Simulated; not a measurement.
## Ni: predicting SCF behaviour

Ni is taken as a measured crystal structure (space group Fm-3m), 1 atom in the cell. The computed pressure is over 10 GPa in size, so the cell is far from the computed equilibrium volume. Source: COD entry 2102290, which need not be the ambient phase.

```
CELL_PARAMETERS angstrom
0.00000 1.77280 1.77280
1.77280 0.00000 1.77280
1.77280 1.77280 0.00000
ATOMIC_POSITIONS crystal
Ni 0.00000 0.00000 0.00000
```

Numbers behind element symbols give the atom's place in this list.

The calculation used DFT, LDA, PAW, plane waves, scalar-relativistic.

```
Plane-wave cutoff : 420 eV
k-point mesh      : 13×13×13 (Γ-centred)
Occupations       : Fermi–Dirac smearing, 0.05 eV
Spin              : collinear, starting moments Ni1 2.00 μB
```

Site moments are integrals over atomic spheres and don't add up to the total.

The starting density is a sum of atomic densities. β is the mixing step of the charge; the magnetisation has a step of its own, which the program sets unless it is named.

A small moment in a metal is sensitive to the mesh and the smearing. With one magnetic atom in the cell its copies can only be parallel; orders in a larger cell may lie lower. Only one magnetic start was run, with no search, so the state need not be the lowest.

Default run: converged in 9 iterations, spin-polarised, site moments Ni1 0.65 μB, total 0.63 μB per cell, no gap on the k-mesh. The search for lower states is off, and runs that name a mixer don't switch to direct minimisation.

(1) Outcome with Broyden, β 3.0, history 8 (limit 50 iterations)?

(2) What happens with linear mixing, β 0.5, no preconditioner (limit 50 iterations)?

(3) Change to Methfessel–Paxton smearing, width 0.3 eV (limit 50 iterations). Does it converge, and to what?

(4) Outcome with Gaussian smearing, width 0.3 eV (limit 50 iterations)?

Results:

(1) Input refused. invalid value for `scf.mixing.beta`: must be finite and in (0, 1]; got 3

(2) Not converged after 50 iterations. The run falls into a cycle of 2 steps and the residual stays around 1e+02 eV: the energy estimate swings by 9.2 eV, as each step overshoots and the next one undoes it.

(3) Converged in 10 iterations: free energy shifted by +6.1 meV/atom, zero-width estimate shifted by -0.6 meV/atom.

(4) Converged in 9 iterations: free energy shifted by -31.4 meV/atom, zero-width estimate shifted by -0.7 meV/atom, pressure -20.3 GPa against -20.8.

Run times: 4 of the runs behind this (1 unconverged or failed) lasted 1.5 to 8.9 s of wall time each, on 2 threads of Arm Neoverse V1. Launch command: `dft run input.yaml --threads 2 --pin off --max-ram 5120MiB --backend cpu --events-out ev --progress --plain --runs-dir out`. The hosts were shared, and the program was a development build.
